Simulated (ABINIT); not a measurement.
Write the native input for ABINIT 10.8.3 (patched build) that does the following.

| Quantity | Value |
| --- | --- |
| Task | band structure |
| Functional | BLYP |
| Potentials or basis | JTH PAW PBE v2.0 |
| Cutoff | 626 eV |
| k mesh | 7 × 7 × 7 |
| Occupations | fermi-dirac, width 0.05 eV |
| Spin | no spin polarisation |
| Fine-grid cutoff | 1224.51 eV |
| Exchange and correlation inside the PAW spheres | full angular mesh (pawxcdev 0, this build's default; the released program takes 1) |

The system is SrMoO3.

```
CELL_PARAMETERS angstrom
4.08058 0.00000 0.00000
0.00000 4.08058 0.00000
0.00000 0.00000 4.08058
ATOMIC_POSITIONS crystal
Mo 0.00000 0.00000 0.00000
Sr 0.50000 0.50000 0.50000
O 0.00000 0.00000 0.50000
O 0.00000 0.50000 0.00000
O 0.50000 0.00000 0.00000
```

The cell is a database's computed one.

One way to write it, as run:

run.abi

```
# Datasets: ground state, then fixed potential
ndtset 2

# Pseudopotentials
pp_dirpath "./"
pseudos "Mo.GGA_PBE-JTH.xml, Sr.GGA_PBE-JTH.xml, O.GGA_PBE-JTH.xml"

# Structure
acell 3*1.0
rprim
     7.7111767399     0.0000000000     0.0000000000
     0.0000000000     7.7111767399     0.0000000000
     0.0000000000     0.0000000000     7.7111767399
ntypat 3
znucl 42 38 8
natom 5
typat 1 2 3 3 3
xred
     0.0000000000     0.0000000000     0.0000000000
     0.5000000000     0.5000000000     0.5000000000
     0.0000000000     0.0000000000     0.5000000000
     0.0000000000     0.5000000000     0.0000000000
     0.5000000000     0.0000000000     0.0000000000

# Plane-wave basis
ecut 625.861884 eV
pawecutdg 45.0

# Exchange and correlation
ixc -106131

# Bands and occupations
occopt 3
tsmear 0.00183747

# SCF cycle
nstep 100

# Output
iomode 3
prtwf 0
prteig 0
prtebands 0
prtden1 1

# Dataset 1
kptopt1 1
ngkpt1 7 7 7
nshiftk1 1
shiftk1 0.0 0.0 0.0
nband1 26
tolvrs1 1.0e-9

# Dataset 2: bands along G-X-M-G-R-X
iscf2 -2
getden2 1
nband2 32
nbdbuf2 4
tolwfr2 1.0e-11
kptopt2 -5
ndivsm2 6
prteig2 1
prtvol2 -3
kptbounds2
     0.0000000000     0.0000000000     0.0000000000
     0.0000000000     0.5000000000     0.0000000000
     0.5000000000     0.5000000000     0.0000000000
     0.0000000000     0.0000000000     0.0000000000
     0.5000000000     0.5000000000     0.5000000000
     0.0000000000     0.5000000000     0.0000000000
```

Potentials or basis: JTH PAW PBE v2.0.

Command:

```console
$ abinit run.abi > log 2>&1
```

It gave:

The pressure is -4.9 GPa. The band gap on the k mesh is none (metal or under the smearing width) and the valence electrons inside the program's atomic spheres are Mo 11.16; Sr 7.26; O 4.59.

Caveat: the PAW data sets were made with another functional, which shifts forces and pressure a little.

Run time: 110 s on 1 thread of Arm Neoverse V1, on a shared host, peak memory 0.15 GiB.
